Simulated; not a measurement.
TiCo3, one cell by several methods

```
CELL_PARAMETERS angstrom
3.61400 0.00000 0.00000
0.00000 3.61400 0.00000
0.00000 0.00000 3.61400
ATOMIC_POSITIONS crystal
Ti 0.00000 0.00000 0.00000
Co 0.00000 0.50000 0.50000
Co 0.50000 0.00000 0.50000
Co 0.50000 0.50000 0.00000
```

Atoms are numbered in the order listed.

The cell is COD entry 1523987, as deposited and not checked against the literature; nothing was relaxed.

Other magnetic orders may lie lower; this is the state that the run reached.

All numbers are computed: DFT, PBE, PAW with the program's default frozen-core files, scalar-relativistic; DFT, PBE, all-electron PAW with datasets made for the crystal, scalar-relativistic; DFT, PBE, all-electron LAPW, scalar-relativistic.

For PAW: a Γ-centred 9×9×9 k mesh, Fermi–Dirac smearing of 0.03 eV, cutoff 420 eV, spin-polarised from start moments Co2 2, Co3 2, Co4 2 μB. The crystal-made all-electron datasets (AE datasets) take a cutoff of 300 eV at this cell. LAPW targets a basis error of 1 meV/atom. The runs share mesh, smearing and spin set-up. Plane-wave (PAW) pressures include the program's estimate of the Pulay term.

Stress and pressure are positive in compression.

In a metal, gradients converge slowly with the k mesh: the values move by tens of per cent from one mesh to another, at times in sign, so only the comparison on one mesh counts.

Levels count from the Fermi level.

```tsv
quantity	PAW	AE datasets	LAPW
pressure (GPa)	-1.46	-1.50	-1.50
moment of the cell (μB)	2.683	2.686	2.686
highest filled spin-up level at X (eV)	?	-0.101	-0.101
lowest empty spin-up level at X (eV)	1.048	1.044	1.044
highest filled spin-up level at M (eV)	-0.955	-0.954	-0.954
lowest empty spin-up level at M (eV)	1.426	1.418	1.418
field gradient Vzz at Co2 (10²¹ V/m²)	?	?	–
```

**Question.** Give the missing entry: row "highest filled spin-up level at X (eV)", column "PAW".

**Answer.** -0.097.

**Question.** Fill in "AE datasets" for the row "field gradient Vzz at Co2 (10²¹ V/m²)".

**Answer.** 0.99.

**Question.** What belongs in the row "field gradient Vzz at Co2 (10²¹ V/m²)", column "PAW"?

**Answer.** 0.86.

Time and hardware: 3 timed runs behind this (inputs of 4 atoms) took 56 s to 2.4 min of wall time each, on one thread (processor not recorded). The program was a development build.
